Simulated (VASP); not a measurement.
# HBr (Cmc2_1) in VASP: notebook, part 2 of 2

VASP 6.6.1. The steps go on from the part before.

## Step 3: Electric field gradients, PBE

File INCAR:

```
SYSTEM = HBr
PREC     = Accurate       ! precision mode
ENCUT    = 520            ! plane-wave cutoff, eV
EDIFF    = 1E-8           ! SCF threshold, eV
ISMEAR   = -1             ! smearing method
SIGMA    = 0.01           ! smearing width, eV
LREAL    = .FALSE.        ! projectors in reciprocal space
LASPH    = .TRUE.         ! aspherical terms in the spheres
NELM     = 100            ! most SCF steps
ALGO     = Fast           ! electronic algorithm
ISIF     = 2              ! what is computed and relaxed
LWAVE    = .FALSE.        ! write WAVECAR
LCHARG   = .FALSE.        ! write CHGCAR
GGA      = PE             ! functional
LEFG     = .TRUE.       
NBANDS   = 16             ! bands
```

File KPOINTS:

```
regular mesh
0
G
  8 8 6
  0 0 0
```

File POSCAR:

```
HBr
1.0
    3.0600000000     -2.7200000000      0.0000000000
    3.0600000000      2.7200000000      0.0000000000
    0.0000000000      0.0000000000      5.6140000000
H Br
2 2
Direct
    0.9250000000      0.0750000000      0.8210000000
    0.0750000000      0.9250000000      0.3210000000
    0.7500000000      0.2500000000      0.0000000000
    0.2500000000      0.7500000000      0.5000000000
```

Potentials or basis: VASP PAW PBE potentials, release 64 (H, Br).

Launch:

```console
$ cat potpaw_PBE.64/H/POTCAR potpaw_PBE.64/Br/POTCAR > POTCAR
$ mpirun -np 1 vasp_std > vasp.out
```

OUTCAR:

```text
SYSTEM = HBr
   PREC = Accurate
   ENCUT = 520
   EDIFF = 1E-8
   ISMEAR = -1
   LREAL = .FALSE.
   LASPH = .TRUE.
   NELM = 100
   ISIF = 2
   GGA = PE

 ion  position               nearest neighbor table
   1  0.925  0.075  0.821-   3 1.38
   2  0.075  0.925  0.321-   4 1.38
   3  0.750  0.250  0.000-   1 1.38
   4  0.250  0.750  0.500-   2 1.38

  LATTYP: Found a base centered orthorhombic cell.
 ALAT       =     5.4400000000
 B/A-ratio  =     1.1250000000
 C/A-ratio  =     1.0319852941

  Lattice vectors:

 A1 = (  -3.0600000000,  -2.7200000000,   0.0000000000)
 A2 = (   3.0600000000,  -2.7200000000,   0.0000000000)
 A3 = (   0.0000000000,   0.0000000000,   5.6140000000)

Analysis of symmetry for initial positions (statically):
=====================================================================
 Subroutine PRICEL returns:
 Original cell was already a primitive cell.

 Routine SETGRP: Setting up the symmetry group for a
 base centered orthorhombic supercell.

 Subroutine GETGRP returns: Found  4 space group operations
 (whereof  2 operations were pure point group operations)
 out of a pool of  8 trial point group operations.

The static configuration has the point symmetry C_1h.
 The point group associated with its full space group is C_2v.

Analysis of symmetry for dynamics (positions and initial velocities):
=====================================================================
 Subroutine PRICEL returns:
 Original cell was already a primitive cell.

 Routine SETGRP: Setting up the symmetry group for a
 base centered orthorhombic supercell.

 Subroutine GETGRP returns: Found  4 space group operations
 (whereof  2 operations were pure point group operations)
 out of a pool of  8 trial point group operations.

The dynamic configuration has the point symmetry C_1h.
 The point group associated with its full space group is C_2v.

 Subroutine INISYM returns: Found  4 space group operations
 (whereof  2 operations are pure point group operations),
 and found     1 'primitive' translations

----------------------------------------------------------------------------------------

                                     Primitive cell

  volume of cell :      93.4529

  direct lattice vectors                    reciprocal lattice vectors
     3.060000000 -2.720000000  0.000000000     0.163398693 -0.183823529  0.000000000
     3.060000000  2.720000000  0.000000000     0.163398693  0.183823529  0.000000000
     0.000000000  0.000000000  5.614000000     0.000000000  0.000000000  0.178126113

  length of vectors
     4.094142157  4.094142157  5.614000000     0.245947602  0.245947602  0.178126113

  position of ions in fractional coordinates (direct lattice)
     0.925000000  0.075000000  0.821000000
     0.075000000  0.925000000  0.321000000
     0.750000000  0.250000000  0.000000000
     0.250000000  0.750000000  0.500000000

  ion indices of the primitive-cell ions
   primitive index   ion index
                 1           1
[... 92 lines left out ...]
   IALGO  =     68    algorithm
   IMIX   =      4    mixing-type and parameters
     AMIX     =   0.40;   BMIX     =  1.00
     AMIX_MAG =   1.60;   BMIX_MAG =  1.00
  volume/ion in A,a.u.               =      23.36       157.66
  Fermi-wavevector in a.u.,A,eV,Ry     =   0.909042  1.717840 11.243273  0.826357
  Thomas-Fermi vector in A             =   2.033040
   LORBIT       =      0    0 simple, 1 ext, 2 COOP (PROOUT), +10 PAW based schemes
   GGA     = PE    functional components
   LHFCALC =     F    Hartree Fock is set to
   AEXX    =    0.0000 exact exchange contribution
   IVDW    =     0    specifies the selected vdW correction
   LEPSILON=     F    determine dielectric tensor
   LRPA    =     F    only Hartree local field effects (RPA)
 non-spin polarized calculation
 RMM-DIIS sequential band-by-band and
  energy-cutoff  :      520.00
  volume of cell :       93.45
 maximum number of plane-waves:      2534
   NGX = 15   NGY = 15   NGZ = 21

 number of electron      15.9999996 magnetization

 Free energy of the ion-electron system (eV)
  ---------------------------------------------------
  ext. energy  EPLUGINS =         0.00000000
  ---------------------------------------------------
  free energy    TOTEN  =       -10.89214683 eV

  energy without entropy =      -10.89214683  energy(sigma->0) =      -10.89214683

 E-fermi :  -1.8131     XC(G=0):  -7.0955

 val. band max:       -1.9944264259   @ k =   0.0000   0.0000   0.0000
 cond. band min:       2.7757072994   @ k =   0.0000   0.0000   0.0000
 fundamental gap:      4.7701337252
 Fermi energy:        -1.8131227489

 k-point     1 :       0.0000    0.0000    0.0000
  band No.  band energies     occupation
      1     -16.3078      2.00000
      2     -15.7620      2.00000
      3      -6.8956      2.00000
      4      -6.1198      2.00000
      5      -2.6449      2.00000
      6      -2.5069      2.00000
[... 433 lines left out ...]
      3      -6.7915      2.00000
      4      -6.2414      2.00000
      5      -3.1071      2.00000
      6      -2.8670      2.00000
[... 8 lines left out ...]
     15       9.3462      0.00000
     16       9.8870      0.00000

 [... further k-points ...]

------------------------ aborting loop because EDIFF is reached ----------------------------------------

  FORCE on cell =-STRESS in cart. coord.  units (eV):
  Direction    XX          YY          ZZ          XY          YZ          ZX
  --------------------------------------------------------------------------------------
  -------------------------------------------------------------------------------------
  Total        0.5876138      2.6526621      2.8560284      0.0000000      0.0000000      0.0000000
  in kB       10.0741837     45.4778348     48.9643932      0.0000000      0.0000000      0.0000000
  external PRESSURE =      34.8388039 kB  Pullay stress =       0.0000000 kB

 VOLUME and BASIS-vectors are now :
 -----------------------------------------------------------------------------
  energy-cutoff  :      520.00
  volume of cell :       93.45
      direct lattice vectors                 reciprocal lattice vectors
     3.060000000 -2.720000000  0.000000000     0.163398693 -0.183823529  0.000000000
     3.060000000  2.720000000  0.000000000     0.163398693  0.183823529  0.000000000
     0.000000000  0.000000000  5.614000000     0.000000000  0.000000000  0.178126113

 POSITION                                       TOTAL-FORCE (eV/Angst)
 -----------------------------------------------------------------------------------
      3.06000     -2.31200      4.60909         0.000000     -1.183573     -1.234769
      3.06000      2.31200      1.80209         0.000000      1.183573     -1.234769
      3.06000     -1.36000      0.00000         0.000000      1.180272      1.234769
      3.06000      1.36000      2.80700         0.000000     -1.180272      1.234769
 -----------------------------------------------------------------------------------
    total drift:                               -0.000000      0.000000      0.000005

  FREE ENERGIE OF THE ION-ELECTRON SYSTEM (eV)
  ---------------------------------------------------
  free  energy   TOTEN  =       -10.8921468323 eV

  energy  without entropy=      -10.8921468323  energy(sigma->0) =      -10.89214683

 Electric field gradients (V/A^2)
---------------------------------------------------------------------
 ion       V_xx      V_yy      V_zz      V_xy      V_xz      V_yz
---------------------------------------------------------------------
   1     -12.322     5.130     7.192     0.000     0.000    18.076
   2     -12.322     5.130     7.192     0.000    -0.000   -18.076
   3    -326.171   131.556   194.616    -0.000     0.000   402.920
   4    -326.171   131.556   194.616     0.000    -0.000  -402.920
---------------------------------------------------------------------

 Electric field gradients after diagonalization (V/A^2)
 (convention: |V_zz| > |V_xx| > |V_yy|)
----------------------------------------------------------------------
 ion       V_xx      V_yy      V_zz     asymmetry (V_yy - V_xx)/ V_zz
----------------------------------------------------------------------
   1     -12.322   -11.945    24.266       0.016
   2     -12.322   -11.945    24.266       0.016
   3    -326.171  -241.066   567.237       0.150
   4    -326.171  -241.066   567.237       0.150
----------------------------------------------------------------------

           NMR quadrupolar parameters

 Cq : quadrupolar parameter    Cq=e*Q*V_zz/h
 eta: asymmetry parameters     (V_yy - V_xx)/ V_zz
 Q  : nuclear electric quadrupole moment in mb (millibarn)
----------------------------------------------------------------------
 ion       Cq(MHz)       eta       Q (mb)
----------------------------------------------------------------------
   1       0.059       0.016       1.000
   2       0.059       0.016       1.000
   3       1.372       0.150       1.000
   4       1.372       0.150       1.000
----------------------------------------------------------------------
```

It took 63 s on 1 thread of Intel Xeon Platinum 8488C (Sapphire Rapids), shared host; peak memory 0.25 GiB.

Results:

```yaml
Free_energy: -10.8921 eV
Pressure: 3.5 GPa
Largest_force: 1.710 eV/Å
Band_gap_on_the_k_mesh: 4.77 eV, direct
```

Forces on the atoms (eV/Å):
```
H    0.000 -1.184 -1.235
H    0.000  1.184 -1.235
Br   0.000  1.180  1.235
Br   0.000 -1.180  1.235
```

Levels at points of the mesh, in eV from the valence-band top:
```tsv
k point	band 4	band 5	band 6	band 7	band 8	band 9	band 10	band 11	band 12	band 13
(0.00, 0.00, 0.00)	-4.13	-0.65	-0.51	-0.45	0.00	4.77	6.27	6.98	8.18	9.66
(0.50, 0.00, 0.00)	-4.27	-1.46	-1.28	-0.49	-0.42	6.83	7.01	8.65	8.76	9.14
(0.50, 0.50, 0.00)	-4.57	-1.89	-1.05	-0.78	-0.63	5.38	5.52	6.89	7.98	11.97
(0.00, 0.00, 0.50)	-4.43	-0.88	-0.88	-0.26	-0.26	6.93	6.93	7.90	7.90	9.26
(0.50, 0.00, 0.50)	-4.69	-1.11	-1.11	-0.31	-0.31	5.84	5.84	8.60	8.60	10.70
(0.50, 0.50, 0.50)	-4.57	-1.33	-1.33	-1.14	-1.14	6.62	6.62	8.57	8.57	9.76
```

Electric field gradients, principal values (V/Å²):
| atom | Vxx | Vyy | Vzz |
| --- | --- | --- | --- |
| 1 H | -11.945 | -12.322 | 24.266 |
| 2 H | -11.945 | -12.322 | 24.266 |
| 3 Br | -241.066 | -326.171 | 567.237 |
| 4 Br | -241.066 | -326.171 | 567.237 |

Caveat: forces of over 1 eV/Å show positions far from the minimum, so gaps and moduli don't describe the material at rest. A k mesh can miss the band edges.
